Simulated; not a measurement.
## InAg₃: what symmetry allows forces and stress to be

```yaml
crystal:
  lattice:
    - [4.32592, -0.16576, -0.16576]
    - [-0.16576, 4.32592, 0.16576]
    - [-0.16576, 0.16576, 4.32592]
  atoms:
    - { symbol: In, position: [0.01023, 0.98977, 0.98977] }
    - { symbol: Ag, position: [0.00621, 0.50756, 0.50889] }
    - { symbol: Ag, position: [0.49111, 0.99379, 0.50756] }
    - { symbol: Ag, position: [0.49244, 0.50889, 0.99379] }
```

Computed with DFT PBE, scalar-relativistic, plane waves, PAW.

Settings: cutoff 420 eV, Γ-centred mesh 9×9×9 on the computed 4-atom cell, Gaussian smearing of 0.10 eV; no spin polarisation.

This distorted cell has space group R3, with 3 operations.

**Question.** Without a calculation: in which directions can each atom feel a force?

**Answer.** A force must be left unchanged by every operation that keeps its atom in place, so it lies in the space that those operations leave fixed. Atoms that the group maps onto each other feel forces of one size.
```json
{"atom": "In1", "site symmetry": "3.", "operations at the site": "3", "equivalent to atom": "1", "allowed force (Cartesian)": "along (0.58, -0.58, -0.58)"}
{"atom": "Ag2", "site symmetry": "1", "operations at the site": "1", "equivalent to atom": "2", "allowed force (Cartesian)": "any direction"}
{"atom": "Ag3", "site symmetry": "1", "operations at the site": "1", "equivalent to atom": "2", "allowed force (Cartesian)": "any direction"}
{"atom": "Ag4", "site symmetry": "1", "operations at the site": "1", "equivalent to atom": "2", "allowed force (Cartesian)": "any direction"}
```

That leaves 4 independent force components of 12, tied by 1 condition that the forces sum to zero, so 3 remain. A relaxation in this cell that keeps the symmetry moves the atoms in these directions alone.

**Question.** And the stress tensor?

**Answer.** It must be invariant under the point group, which leaves 2 independent components: xx = yy, xx = zz, yy = zz, xz = xy. Further linear relations between components hold in this frame.

**Question.** Do the computed values obey this?

**Answer.** Yes. Forces (eV/Å):
```
In1 -0.126  0.126  0.126
Ag2 -0.292 -0.203 -0.215
Ag3  0.215  0.292 -0.203
Ag4  0.203 -0.215  0.292
```

Stress (GPa, compression positive, xx yy zz yz xz xy): -2.18 -2.18 -2.18 -1.57 1.57 1.57. The program imposes the same operations on density, forces and stress, so this confirms the analysis and is no independent test of the calculation.

Run time: the PBE single point behind this (4 atoms in its input) needed 48 s of wall time on one thread (processor not recorded). The program was a development build.
